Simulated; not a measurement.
# Calculated with an electronic-structure code: Pb$_{2}$Au, vacancy hop by nudged elastic band

Input:

```yaml
crystal:
  lattice:
    - [-7.30525546, 7.30525546, 5.64033676]
    - [7.30525546, -7.30525546, 5.64033676]
    - [3.65262773, 3.65262773, -2.82016838]
  atoms:
    - { symbol: Au, position: [0.12746483, 0.12534283, -0.00247912] }
    - { symbol: Au, position: [0.37668358, 0.37310779, -0.00251815] }
    - { symbol: Pb, position: [0.33605411, 0.08308361, 0.83671502] }
    - { symbol: Pb, position: [0.08043299, 0.16430465, 0.49298677] }
    - { symbol: Pb, position: [0.16500255, 0.41448122, 0.16517606] }
    - { symbol: Pb, position: [0.41751762, 0.33552841, 0.49985301] }
    - { symbol: Au, position: [0.1296356, 0.6286798, 0.00555351] }
    - { symbol: Au, position: [0.37650768, 0.87424714, -0.00127383] }
    - { symbol: Pb, position: [0.32682469, 0.57808604, 0.83061009] }
    - { symbol: Pb, position: [0.08163836, 0.66438162, 0.49478232] }
    - { symbol: Pb, position: [0.16594412, 0.91716044, 0.16867038] }
    - { symbol: Pb, position: [0.41854418, 0.83058274, 0.49833924] }
    - { symbol: Au, position: [0.62272059, 0.12457103, -0.00046762] }
    - { symbol: Au, position: [0.87773738, 0.37786567, 0.00221702] }
    - { symbol: Pb, position: [0.83036591, 0.08318269, 0.83245663] }
    - { symbol: Pb, position: [0.58509635, 0.16760643, 0.50298471] }
    - { symbol: Pb, position: [0.66435168, 0.41529742, 0.16584193] }
    - { symbol: Pb, position: [0.91805549, 0.3337783, 0.49710473] }
    - { symbol: Au, position: [0.62353115, 0.62119171, 0.00158704] }
    - { symbol: Au, position: [0.88102784, 0.87730589, 0.00299499] }
    - { symbol: Pb, position: [0.83287511, 0.58153516, 0.82857963] }
    - { symbol: Pb, position: [0.58445036, 0.66756678, 0.50534622] }
    - { symbol: Pb, position: [0.9149979, 0.83058861, 0.49861028] }
kpoints:
  mp_grid: { grid: [2, 2, 3] }
magnetization:
  spin_polarized: false
scf:
  occupations: { method: fermi_dirac, width: 0.05 }
hamiltonian:
  pseudopotentials: { kind: paw }
  xc: pbe
basis:
  ecutwfc: 420
neb:
  images: 3
  relax_end_points: true
  climbing: true
  f_tol: 0.05
  max_iterations: 40
  order_check: false
  final_atoms:
    - { symbol: Au, position: [0.12746483, 0.12534283, -0.00247912] }
    - { symbol: Au, position: [0.37668358, 0.37310779, -0.00251815] }
    - { symbol: Pb, position: [0.33605411, 0.08308361, 0.83671502] }
    - { symbol: Pb, position: [0.08043299, 0.16430465, 0.49298677] }
    - { symbol: Pb, position: [0.16500255, 0.41448122, 0.16517606] }
    - { symbol: Pb, position: [0.41751762, 0.33552841, 0.49985301] }
    - { symbol: Au, position: [0.1296356, 0.6286798, 0.00555351] }
    - { symbol: Au, position: [0.37650768, 0.87424714, -0.00127383] }
    - { symbol: Pb, position: [0.32682469, 0.57808604, 0.83061009] }
    - { symbol: Pb, position: [0.08163836, 0.66438162, 0.49478232] }
    - { symbol: Pb, position: [0.16594412, 0.91716044, 0.16867038] }
    - { symbol: Pb, position: [0.41854418, 0.83058274, 0.49833924] }
    - { symbol: Au, position: [0.62272059, 0.12457103, -0.00046762] }
    - { symbol: Au, position: [0.87773738, 0.37786567, 0.00221702] }
    - { symbol: Pb, position: [0.83036591, 0.08318269, 0.83245663] }
    - { symbol: Pb, position: [0.66878638, -0.08179548, 0.17201382] }
    - { symbol: Pb, position: [0.66435168, 0.41529742, 0.16584193] }
    - { symbol: Pb, position: [0.91805549, 0.3337783, 0.49710473] }
    - { symbol: Au, position: [0.62353115, 0.62119171, 0.00158704] }
    - { symbol: Au, position: [0.88102784, 0.87730589, 0.00299499] }
    - { symbol: Pb, position: [0.83287511, 0.58153516, 0.82857963] }
    - { symbol: Pb, position: [0.58445036, 0.66756678, 0.50534622] }
    - { symbol: Pb, position: [0.9149979, 0.83058861, 0.49861028] }
```

Launch command:

```bash
dft run input.yaml --threads 4 --pin off --max-ram 8192MiB --backend cpu --events-out ev --progress --plain --runs-dir out
```

Origin of the cell: a database entry, scaled a little.

The cell is 2×2×1 cells of Pb2Au with one Pb taken out; atom 16 (Pb) hops into the empty site, 3.84 Å away before the end points are relaxed. All atoms were shaken by about 0.02 Å first.

Output (shortened):

```
Warning: neb: disabling space-group detection — the band's intermediate images generally break the endpoint symmetry, so no spatial operation reduces the k-mesh or symmetrises the density, ex […]
Pseudopotentials: kind: paw
Pseudopotential: Au, paw, valence charge 19, recommended cutoff 420 eV (normal), Au.paw
Pseudopotential: Pb, paw, valence charge 14, recommended cutoff 420 eV (normal), Pb.paw
Functional definition: PBE
  exchange = pbe_x(kappa = kappa, mu = beta*pi^2/3)
  correlation = pbe_c(beta = beta)
parallel-image band execution: 3 concurrent image workers
NEB image 0
Crystal: 23 atoms, lattice volume = 602.013 Å³
Basis set: ecut = 420 eV, 11763 PW (Γ), exchange–correlation on 160×160×80 points (8 copies of the dense FFT grid, shifted against one another)
Bands: 218, of which v1, the nominal top of the filled ones, is band 181 counted from 1 (180 counted from 0)
[… 6 lines left out …]
Initial density: superposition of atomic densities (neutral atoms: chi_scale 0, normalization atom), corrected by the library's trained network
Functional: x = pbe(κ = 0.804, μ = 0.219515), c = pbe(β = 0.066725)
SCF iter   1: F=—  HF=-283791.295040 eV  Δρ=2.35e-3  dr2=9.67e-2  defer=80
SCF iter   2: F=—  HF=-283791.291325 eV  Δρ=1.78e-3  dr2=2.29e-2  defer=194
SCF iter   3: F=—  HF=-283791.286854 eV  Δρ=6.37e-4  dr2=3.72e-3  defer=194
[… 2 lines left out …]
SCF iter   6: F=—  HF=-283791.286393 eV  Δρ=9.38e-6  dr2=7.79e-7  defer=194
SCF iter   7: F=—  HF=-283791.286393 eV  Δρ=3.31e-6  dr2=1.22e-7
SCF iter   8: F=-283791.286393 eV  HF=-283791.286393 eV  Δρ=1.18e-6  dr2=1.15e-8
NEB iter   1: max|band force component| = 7.383e0 eV/Å  barrier→ = 3.6506 eV  barrier← = 3.6327 eV  Δτ_max = 0.2000 Å  (42 SCF iters)
NEB iter   2: max|band force component| = 1.002e0 eV/Å  barrier→ = 1.3273 eV  barrier← = 1.3093 eV  Δτ_max = 0.1753 Å  (24 SCF iters)
NEB iter   3: max|band force component| = 8.883e-1 eV/Å  barrier→ = 1.0685 eV  barrier← = 1.0505 eV  Δτ_max = 0.1190 Å  (22 SCF iters)
NEB iter   4: max|band force component| = 3.371e-1 eV/Å  barrier→ = 0.9429 eV  barrier← = 0.9249 eV  CI = image 2  Δτ_max = 0.0775 Å  (21 SCF iters)
NEB iter   5: max|band force component| = 1.432e-1 eV/Å  barrier→ = 0.9152 eV  barrier← = 0.8972 eV  CI = image 2  Δτ_max = 0.0826 Å  (21 SCF iters)
NEB iter   6: max|band force component| = 5.095e-2 eV/Å  barrier→ = 0.9018 eV  barrier← = 0.8839 eV  CI = image 2  Δτ_max = 0.1067 Å  (20 SCF iters)
NEB iter   7: max|band force component| = 5.453e-2 eV/Å  barrier→ = 0.8996 eV  barrier← = 0.8816 eV  CI = image 2  Δτ_max = 0.0395 Å  (21 SCF iters)
NEB iter   8: max|band force component| = 3.264e-2 eV/Å  barrier→ = 0.8959 eV  barrier← = 0.8779 eV  CI = image 2  Δτ_max = 0.0372 Å  (19 SCF iters)
NEB iter   9: max|band force component| = 1.549e-1 eV/Å  barrier→ = 0.8950 eV  barrier← = 0.8770 eV  CI = image 2  Δτ_max = 0.0220 Å  (6 SCF iters)
NEB iter  10: max|band force component| = 2.017e-2 eV/Å  barrier→ = 0.8946 eV  barrier← = 0.8767 eV  CI = image 2  Δτ_max = 0.0000 Å  (18 SCF iters)
--- NEB band (5 images, 10 band iterations, 214 SCF iterations, 66 more in tests of the images' electronic states and relaxations of end points) ---
  forward barrier  = 0.894621 eV
  backward barrier = 0.876660 eV
  lagrangian_above_aufbau_ev (what the smearing adds, to first order; not taken off the barriers): saddle image -0.040252 eV, end points -0.056514 and -0.027967 eV
  climbing image's point = of an order that was not read
  energies are F+E_penalty+E_count in eV, relative to image 0
  image     s (Å)  Δ vs image 0  max|band force component| (eV/Å)
      0    0.0000      0.000000                                 —
      1    1.0936      0.496109                          2.017e-2
  *   2    2.1872      0.894621                          1.661e-2
      3    3.3918      0.620459                          1.211e-2
      4    4.5965      0.017961                                 —
```

The converged band:

```
image  path over all atoms (Å)  ΔF (eV)   Pb x     y  z (Å)
    0                     0.00    0.000  -1.18  4.82   2.82
    1                     1.09    0.496  -1.87  5.15   2.92
    2                     2.19    0.895  -2.70  5.69   2.98
    3                     3.39    0.620  -3.83  5.95   2.90
    4                     4.60    0.018  -4.76  6.13   2.81
```

Highest image (2), forces in eV/Å:

```xyz
23
Lattice="-7.305 7.305 5.640 7.305 -7.305 5.640 3.653 3.653 -2.820" Properties=species:S:1:pos:R:3:forces:R:3 pbc="T T T" image=2
Au    0.099    0.073    1.381    0.000    0.002    0.003
Au    0.021    0.000    4.238    0.008    0.000    0.001
Pb    1.185    4.693   -0.027   -0.005   -0.006   -0.002
Pb    2.601    1.169   -0.035    0.001    0.004    0.000
Pb    2.462   -1.139    2.808   -0.003   -0.001   -0.002
Pb    0.982    2.644    2.801   -0.002   -0.001    0.001
Au    3.616   -3.630    4.240    0.000   -0.004    0.008
Au    3.625   -3.820    7.057    0.004    0.001    0.000
Pb    4.826    1.247    2.978    0.001    0.000   -0.004
Pb    6.202   -2.696    2.847    0.003   -0.002   -0.002
Pb    6.099   -4.773    5.663    0.006    0.003   -0.001
Pb    4.746   -1.130    5.452    0.003   -0.005    0.007
Au   -3.779    3.244    4.289   -0.006   -0.002   -0.002
Au   -3.844    3.516    7.048    0.000   -0.004   -0.006
Pb   -2.366    8.797    2.444   -0.004   -0.009    0.000
Pb   -2.701    5.695    2.977    0.001    0.008   -0.017
Pb   -1.207    2.492    5.614    0.005    0.002    0.004
Pb   -2.533    6.130    6.048    0.002    0.006    0.011
Au   -0.062   -0.023    7.049    0.001    0.005    0.001
Au   -0.013    0.199    9.796   -0.004   -0.002   -0.002
Pb    1.073    4.819    5.612    0.000   -0.003    0.000
Pb    2.484    1.176    5.630   -0.006    0.009    0.006
Pb    1.280    2.463    8.408   -0.004    0.001   -0.006
```

Barrier of this path: 0.89 eV forwards, 0.88 eV backwards, after 10 band iterations.

Caveats: no spin-orbit coupling, though heavy elements are present; the k mesh is coarse if the cell is a metal; a small cell with a neutral vacancy and no spin, whose shape can make like sites unlike; the cell is held at a rescaled volume, and strain moves barriers; the hop was drawn among near neighbours and need not be the easiest path; few images and a loose tolerance, and neither the top nor the ends were tested for their order.

The run took 48 min on 4 threads of Arm Neoverse N1, on a shared host, peak memory 4.9 GiB, from the program's own first density.
